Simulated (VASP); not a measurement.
# MoSe2 (P6_3/mmc) in VASP: further runs, part 2 of 2

VASP 6.6.1.

### Step 3. Band structure, TB-mBJ, spin-orbit coupling, no magnetisation

POSCAR reads:

```
MoSe2                                   
1.0
    3.2786626285      0.0000000000      0.0000000000
   -1.6393313142      2.8394051267      0.0000000000
    0.0000000000      0.0000000000     12.7250115930
  Mo              Se            
     2     4
Direct
     0.3333333332999970    0.6666666667000030    0.2500000000000000
     0.6666666667000030    0.3333333332999970    0.7500000000000000
     0.3333333332999970    0.6666666667000030    0.6183309793776672
     0.6666666667000030    0.3333333332999970    0.1183309793776672
     0.3333333332999970    0.6666666667000030    0.8816690206223328
     0.6666666667000030    0.3333333332999970    0.3816690206223328
```

INCAR.step1 reads:

```
SYSTEM = MoSe2
ALGO = Normal
EDIFF = 1E-5
ENCUT = 520
GGA = PE
GGA_COMPAT = .False.
ISIF = 2
ISMEAR = 0
KPAR = 4
LASPH = .True.
LCHARG = .False.
LMAXMIX = 4
LORBIT = 11
LREAL = .False.
LSORBIT = .True.
LWAVE = .True.
MAGMOM = 0 0 0 0 0 0 0 0 0 0 0 0 0 0 0 0 0 0
NBANDS = 68
NELM = 80
PREC = Accurate
SIGMA = 0.03
```

INCAR.step2 reads:

```
SYSTEM = MoSe2
ALGO = Normal
EDIFF = 1E-6
ENCUT = 520
GGA_COMPAT = .False.
ISIF = 2
ISMEAR = 0
ISTART = 1
KPAR = 4
LASPH = .True.
LCHARG = .False.
LMAXMIX = 4
LORBIT = 11
LREAL = .False.
LSORBIT = .True.
LWAVE = .False.
MAGMOM = 0 0 0 0 0 0 0 0 0 0 0 0 0 0 0 0 0 0
METAGGA = MBJ
NBANDS = 68
NELM = 80
PREC = Accurate
SIGMA = 0.03
```

KPOINTS reads:

```
k-points
0
Gamma
  9 9 2
  0 0 0
```

KPOINTS_OPT is that of step 2.

Potentials or basis: VASP PAW PBE potentials, release 64 (Mo_sv, Se).

Run with:

```console
cat potpaw_PBE.64/Mo_sv/POTCAR potpaw_PBE.64/Se/POTCAR > POTCAR
cp INCAR.step1 INCAR
mpirun -np 4 vasp_ncl > vasp.out
cp INCAR.step2 INCAR
mpirun -np 4 vasp_ncl > vasp.out
```

OUTCAR:

```text
SYSTEM = MoSe2
   EDIFF = 1E-6
   ENCUT = 520
   ISIF = 2
   ISMEAR = 0
   ISTART = 1
   LASPH = .True.
   LORBIT = 11
   LREAL = .False.
   LSORBIT = .True.
   METAGGA = MBJ
   NELM = 80
   PREC = Accurate

 ion  position               nearest neighbor table
   1  0.333  0.667  0.250-   4 2.53   6 2.53   4 2.53   6 2.53   4 2.53   6 2.53
   2  0.667  0.333  0.750-   3 2.53   5 2.53   3 2.53   5 2.53   3 2.53   5 2.53
   3  0.333  0.667  0.618-   2 2.53   2 2.53   2 2.53
   4  0.667  0.333  0.118-   1 2.53   1 2.53   1 2.53
   5  0.333  0.667  0.882-   2 2.53   2 2.53   2 2.53
   6  0.667  0.333  0.382-   1 2.53   1 2.53   1 2.53

  LATTYP: Found a hexagonal cell.
 ALAT       =     3.2786626285
 C/A-ratio  =     3.8811591905

  Lattice vectors:

[... 1982 lines left out ...]
 total charge

# of ion       s       p       d       tot
------------------------------------------
    1        2.254   6.177   3.895  12.326
    2        2.254   6.177   3.895  12.326
    3        1.606   2.471   0.066   4.144
    4        1.606   2.471   0.066   4.144
    5        1.606   2.471   0.066   4.144
    6        1.606   2.471   0.066   4.144
--------------------------------------------------
tot         10.931  22.240   8.056  41.227

 magnetization (x)

# of ion       s       p       d       tot
------------------------------------------
    1       -0.000   0.000   0.000   0.000
    2        0.000  -0.000   0.000   0.000
    3       -0.000   0.000  -0.000   0.000
    4        0.000   0.000   0.000   0.000
    5        0.000   0.000   0.000   0.000
    6       -0.000  -0.000  -0.000  -0.000
--------------------------------------------------
tot         -0.000   0.000   0.000   0.000

 magnetization (y)

# of ion       s       p       d       tot
------------------------------------------
    1        0.000   0.000   0.000   0.000
    2        0.000   0.000   0.000   0.000
    3       -0.000   0.000   0.000  -0.000
    4       -0.000   0.000   0.000  -0.000
    5        0.000   0.000   0.000   0.000
    6       -0.000   0.000   0.000  -0.000
--------------------------------------------------
tot         -0.000   0.000   0.000  -0.000

 magnetization (z)

# of ion       s       p       d       tot
------------------------------------------
    1        0.000   0.000   0.000   0.000
    2        0.000   0.000   0.000   0.000
    3        0.000   0.000   0.000   0.000
    4        0.000   0.000   0.000   0.000
    5        0.000   0.000   0.000   0.000
    6        0.000   0.000   0.000   0.000
--------------------------------------------------
tot          0.000   0.000   0.000   0.000
```

OSZICAR.step1:

```text
N       E                     dE             d eps       ncg     rms          rms(c)
DAV:   1     0.464323023934E+03    0.46432E+03   -0.28271E+04  3576   0.143E+03
DAV:   2    -0.138888673043E+02   -0.47821E+03   -0.46141E+03  3924   0.368E+02
DAV:   3    -0.413882476098E+02   -0.27499E+02   -0.26822E+02  3904   0.788E+01
DAV:   4    -0.420180920836E+02   -0.62984E+00   -0.62416E+00  3892   0.111E+01
DAV:   5    -0.420271035483E+02   -0.90115E-02   -0.89951E-02  3796   0.130E+00    0.253E+01
DAV:   6    -0.408225377581E+02    0.12046E+01   -0.84073E+00  3444   0.188E+01    0.758E+00
DAV:   7    -0.404687271839E+02    0.35381E+00   -0.51445E+00  3356   0.135E+01    0.660E+00
DAV:   8    -0.400908840042E+02    0.37784E+00   -0.72349E-01  3364   0.571E+00    0.198E+00
DAV:   9    -0.400943692827E+02   -0.34853E-02   -0.12772E-01  3588   0.177E+00    0.968E-01
DAV:  10    -0.400899372293E+02    0.44321E-02   -0.10478E-02  3372   0.710E-01    0.343E-01
DAV:  11    -0.400900544959E+02   -0.11727E-03   -0.31951E-03  3648   0.323E-01    0.852E-02
DAV:  12    -0.400900270939E+02    0.27402E-04   -0.40040E-04  3412   0.129E-01    0.261E-02
DAV:  13    -0.400900277554E+02   -0.66156E-06   -0.26861E-05  3004   0.255E-02
   1 F= -.40090028E+02 E0= -.40090028E+02  d E =-.346618E-23  mag=     0.0000     0.0000    -0.0000
```

Run time: 10 min. Hardware: 4 MPI ranks of Intel Xeon Platinum 8559C (Emerald Rapids), shared host; peak memory 0.83 GiB.

What came out:

```yaml
Valence_electrons_inside_the_program's_atomic_spheres: Mo 12.33; Se 4.14
```
